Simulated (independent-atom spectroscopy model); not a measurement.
Peak areas are calculated for a homogeneous solid (computed cross sections, dipole angular factors, TPP-2M paths, tabulated binding energies of the elements, no chemical shifts). The TPP-2M gap parameter is set to 0, which shortens the paths if the solid is an insulator. Listed are full shells bound by more than 14 eV, with kinetic energy above 150 eV and area above 1 % of the strongest (a doublet is listed only if both partners pass the cuts on binding and kinetic energy, and then whole if its stronger partner passes 1 %); Auger lines and the 2s levels of N, O and F are left out, and shallow levels are bands in real solids. Conditions: photon energy 1486.7 eV, 54.7° between source and analyser; density 5.08 g/cm³.

Task: Every element of the compound shows at least one peak. Which elements are present, and in what ratio?

| binding energy (eV) | relative intensity |
| --- | --- |
| 18.3 | 3.2 |
| 34.8 | 2.5 |
| 57.2 | 9.6 |
| 74.2 | 4.0 |
| 83.9 | 82.2 |
| 87.6 | 64.5 |
| 107.2 | 4.1 |
| 294.6 | 19.9 |
| 297.3 | 10.2 |
| 335.1 | 87.6 |
| 353.2 | 59.3 |
| 378.6 | 16.7 |
| 546.3 | 38.1 |
| 642.7 | 12.7 |
| 685.4 | 100.0 |
| 762.1 | 10.3 |

In this model the signal per atom, relative to the largest, is 0.227 for the peak at 294.6, 1.00 for the peak at 335.1, 0.285 for the peak at 685.4.

Result: KAuF₄. Assignments: 18.3 K 3p, 34.8 K 3s, 57.2 Au 5p3/2, 74.2 Au 5p1/2, 83.9 Au 4f7/2, 87.6 Au 4f5/2, 107.2 Au 5s, 294.6 K 2p3/2, 297.3 K 2p1/2, 335.1 Au 4d5/2, 353.2 Au 4d3/2, 378.6 K 2s, 546.3 Au 4p3/2, 642.7 Au 4p1/2, 685.4 F 1s, 762.1 Au 4s. Intensity over signal per atom gives K 19.9/0.227 ≈ 88, Au 87.6/1.00 ≈ 88, F 100.0/0.285 ≈ 350, in the ratio 1 : 1 : 4.
